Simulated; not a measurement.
Structure: CaBr2 (P4_2/mnm) from a database structure, at its r2SCAN minimum. Space group P4_2/mnm (No. 136), tetragonal; conventional cell a = 6.810 Å, c = 4.359 Å, 33.69 Å³ an atom. Ca is surrounded by 6 Br at 2.90–2.91 Å; Br is surrounded by 3 Ca at 2.90–2.91 Å.

4 runs of a plane-wave code on this cell differ in the functional (and in the settings that go with it). Levels are in eV from each run's valence top; v1 is the last filled band, c1 the first empty one.

Run A, mean stress -2.3 GPa (compression positive):
```
point     v4     v3     v2     v1    c1    c2
    Γ  -0.51  -0.28  -0.28   0.00  4.16  4.20
    X  -0.87  -0.87  -0.37  -0.37  4.62  4.62
    M  -0.78  -0.78  -0.74  -0.74  4.50  4.50
    Z  -0.94  -0.94  -0.77  -0.77  5.25  5.25
    R  -0.78  -0.78  -0.57  -0.57  4.55  4.55
    A  -0.58  -0.58  -0.41  -0.41  5.05  5.05
```

Run B, mean stress +0.3 GPa (compression positive):
```
point     v4     v3     v2     v1    c1    c2
    Γ  -0.51  -0.27  -0.27   0.00  6.46  6.57
    X  -0.88  -0.88  -0.37  -0.37  7.06  7.06
    M  -0.81  -0.81  -0.75  -0.75  6.95  6.95
    Z  -0.97  -0.97  -0.81  -0.81  7.80  7.80
    R  -0.79  -0.79  -0.60  -0.60  6.97  6.97
    A  -0.61  -0.61  -0.42  -0.42  7.54  7.54
```

Run C, mean stress 0.0 GPa (compression positive):
```
point     v4     v3     v2     v1    c1    c2
    Γ  -0.53  -0.29  -0.29   0.00  5.00  5.26
    X  -0.87  -0.87  -0.36  -0.36  5.43  5.43
    M  -0.76  -0.76  -0.74  -0.74  5.29  5.29
    Z  -0.92  -0.92  -0.76  -0.76  6.05  6.05
    R  -0.75  -0.75  -0.57  -0.57  5.35  5.35
    A  -0.58  -0.58  -0.41  -0.41  5.85  5.85
```

Run D, mean stress +0.3 GPa (compression positive):
```
point     v4     v3     v2     v1    c1    c2
    Γ  -0.51  -0.27  -0.27   0.00  6.98  7.14
    X  -0.89  -0.89  -0.38  -0.38  7.65  7.65
    M  -0.82  -0.82  -0.75  -0.75  7.55  7.55
    Z  -0.99  -0.99  -0.82  -0.82  8.44  8.44
    R  -0.80  -0.80  -0.62  -0.62  7.56  7.56
    A  -0.63  -0.63  -0.43  -0.43  8.15  8.15
```

Q: Match the runs to LDA, r2SCAN, DDH-PBE0, PBE0.

A: A is LDA, B is PBE0, C is r2SCAN, D is DDH-PBE0. In order of the gap: LDA 4.16, r2SCAN 5.00, PBE0 6.46, DDH-PBE0 6.98 eV.

(Simulation; spin polarisation is off.)

The runs are scalar-relativistic, without spin-orbit coupling.

The stress of a hybrid is loosely converged in these runs.

The meshes of the hybrids are coarse, so their gaps aren't converged to the digits shown.

Run times: 8 timed runs behind this (inputs of 6 atoms) took 2.9 to 57 s of wall time each (median 16 s), on 4 threads of Arm Neoverse V2. Of these: LDA single point, 2.9 s; PBE band structure, 5.5 s; r2SCAN single point, 6.1 s; PBE relaxation, 9.2 s; r2SCAN relaxation, 22 s; PBE0 single point, 34 s. Launch command: `dft run input.yaml --threads 4 --pin off --max-ram 5529MiB --backend cpu --events-out ev --progress --plain --runs-dir out`. The times give a sense of scale, and aren't a controlled comparison. The hosts were shared with other jobs. The program was a development build.
